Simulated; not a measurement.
# Bands of LaCo5

```yaml
crystal:
  lattice:
    - [5.10900, 0.00000, 0.00000]
    - [-2.55450, 4.42452, 0.00000]
    - [0.00000, 0.00000, 3.97000]
  atoms:
    - { symbol: La, position: [0.00000, 0.00000, 0.00000] }
    - { symbol: Co, position: [0.33333, 0.66667, 0.00000] }
    - { symbol: Co, position: [0.66667, 0.33333, 0.00000] }
    - { symbol: Co, position: [0.50000, 0.00000, 0.50000] }
    - { symbol: Co, position: [0.50000, 0.50000, 0.50000] }
    - { symbol: Co, position: [0.00000, 0.50000, 0.50000] }
```

Atom numbers follow the list: La1, Co2, Co3, Co4, Co5, Co6.

Conventional cell: a = 5.109 Å, b = 5.109 Å, c = 3.970 Å, α = 90.00°, β = 90.00°, γ = 120.00°. La (atom 1) has 18 Co at 2.95 to 3.24 Å as nearest neighbours. Co (atom 2) is surrounded by 6 Co at 2.47 Å. Co (atom 4) has 8 Co at 2.47 to 2.55 Å as nearest neighbours.

The geometry is COD entry 1524765, unchecked; take it as a test cell.

Other magnetic orders may lie lower; this is the state that the run reached.

No spin–orbit coupling, which matters for the heavy atoms here.

The calculation used an electronic-structure code, DFT, PBE, all-electron LAPW, scalar-relativistic.

Numerical set-up: a Γ-centred 7×7×8 k mesh, Fermi–Dirac smearing of 0.08 eV, basis error target 1 meV/atom, spin-polarised from start moments Co2 2, Co3 2, Co4 2, Co5 2, Co6 2 μB, ending with a cell moment of 7.09 μB.

Points in fractions of the reciprocal vectors of this cell: Γ (0, 0, 0), M (0.5, 0, 0), K (0.333, 0.333, 0), A (0, 0, 0.5), L (0.5, 0, 0.5), H (0.333, 0.333, 0.5). The path joins them by straight lines in the order Γ–M–K–Γ–A–L–H–A–L; legs that retrace an earlier one aren't tabulated. Energies are in eV from the Fermi level.

List the spin-up levels at H between -5 and 3.5 eV.

-4.46 (×2), -4.08 (×2), -3.61, -3.50, -3.19 (×3), -3.11 (×2), -2.49 (×2), -2.30, -2.14 (×2), -1.87, -1.77 (×2), -1.64, -1.59, -1.55, -1.48 (×2), -1.34, -0.87 (×2), 0.28 (×2), 0.76, 2.03, 2.84 (×2), 2.98, 3.14, 3.23 (×2), 3.39.

List the spin-up levels at L between -5 and 3.5 eV.

-4.91, -4.37, -4.02, -3.60, -3.56, -3.53, -3.30, -3.03, -2.87, -2.86, -2.78, -2.76, -2.71, -2.64, -2.55, -2.30, -2.03, -1.96, -1.88, -1.61, -1.58, -1.56, -1.48, -1.22, -1.10, -0.75, -0.61, -0.30, -0.04, 1.55, 2.10, 2.53, 2.98, 3.02, 3.10, 3.24, 3.27.

List the spin-up levels at A between -5 and 3.5 eV.

-4.68, -4.48, -4.02 (×2), -2.88 (×2), -2.82, -2.78 (×2), -2.57 (×2), -2.47 (×2), -2.40, -2.33, -1.94 (×2), -1.71, -1.51 (×2), -1.30, -1.12 (×2), -0.60, -0.59 (×2), -0.18 (×2), 0.63 (×3), 2.85, 2.98, 3.04 (×2), 3.18, 3.24 (×2).

What is the band gap?

none: bands cross the Fermi level, a metal.

Time and hardware: the run behind this (6 atoms in its input) took 4.2 min of wall time on 2 threads (processor not recorded). The program was a development build.
